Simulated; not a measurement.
# SiCl₄: Cl-35 nuclear quadrupole resonance

Cell: a computed structure from the Materials Project (it need not be an observed phase).

Space group P2_1/c (No. 14); a = 9.7912, b = 6.4390, c = 9.8919 Å, β = 103.31°.

| site | Wyckoff | site symmetry | x | y | z |
| --- | --- | --- | --- | --- | --- |
| Si | 4e | 1 | 0.7505 | 0.0713 | 0.6439 |
| Cl5 | 4e | 1 | 0.5888 | 0.9240 | 0.6983 |
| Cl9 | 4e | 1 | 0.9191 | 0.0672 | 0.8063 |
| Cl13 | 4e | 1 | 0.7980 | 0.9251 | 0.4799 |
| Cl17 | 4e | 1 | 0.6949 | 0.3681 | 0.5921 |

One atom of each set is listed.

All values are calculated (DFT, r2SCAN, plane waves and PAW, scalar-relativistic, 500 eV cutoff, Γ-centred 3×5×3 k-points, Fermi–Dirac smearing 0.02 eV), not measured.

Cl-35: I = 3/2, Q = -81.12 mb (year-2017 value). Static lattice, zero field.

Question: At which frequencies do the Cl-35 NQR lines lie?

Answer: For I = 3/2 there is one line, ν = (|C_Q|/2)(1 + η²/3)^½.

```
site  atoms  V_zz (10²¹ V/m²)  C_Q (MHz)     η  line frequencies (MHz)
 Cl5      4              20.7      -40.6  0.01                    20.3
 Cl9      4              20.8      -40.8  0.01                    20.4
Cl13      4              20.8      -40.9  0.02                    20.4
Cl17      4              20.8      -40.7  0.00                    20.4
```

Question: And for Cl-37 (I = 3/2, Q = -63.93 mb) on Cl13?

Answer: C_Q scales with Q to -32.2 MHz, with lines at 16.1 MHz.

At Cl5, Cl9, Cl13 and Cl17 V_zz points along its bond to Si (within 1°) in each case.

The run behind this (20 atoms in its input) took 2.8 min on one thread of Arm Neoverse V1. The command was `dft run input.yaml --threads 1 --pin off --max-ram 2560MiB --backend cpu --events-out ev --progress --plain --runs-dir out`. The host was shared with other jobs. The program was a development build.
